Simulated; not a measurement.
WO2, 3 atoms in the cell. It takes space group R-3m (No. 166, trigonal). Conventional cell: a = 3.241 Å, b = 3.241 Å, c = 14.085 Å, α = 90.00°, β = 90.00°, γ = 120.00°. Around W (site symmetry -3m) lie 6 O at 2.11 Å. Around O (site symmetry 3m) lie 3 W at 2.11 Å. The cell comes from a database or a generator and needn't be the stable form of this composition.

```yaml
Program: an electronic-structure code
Task: single point
Functional: HSE06 form with a typed share of exact exchange
Potentials_or_basis: built-in PAW
Cutoff: "420 eV (not typed: the program's choice for these potentials)"
k_mesh: 5 × 5 × 5
Occupations: fermi-dirac, width 0.05 eV
Spin: no spin polarisation
Screening_1/Å: 0.4
Share_of_exact_exchange: 0.25
```

Potentials or basis: built-in PAW.

Run with:

```bash
$ dft run input.yaml --threads 2 --pin off --max-ram 5632MiB --backend cpu --events-out ev --progress --plain --runs-dir out
```

Hardware: 2 threads of Intel(R) Xeon(R) Processor @ 2.70GHz, with other jobs on the host.

How long does it take, and how much memory?

It took 37 s on 2 threads of Intel(R) Xeon(R) Processor @ 2.70GHz, on a shared host, peak memory 1 GiB. Counts: scf iterations 29, plane waves 855, k points 19, bands 17.
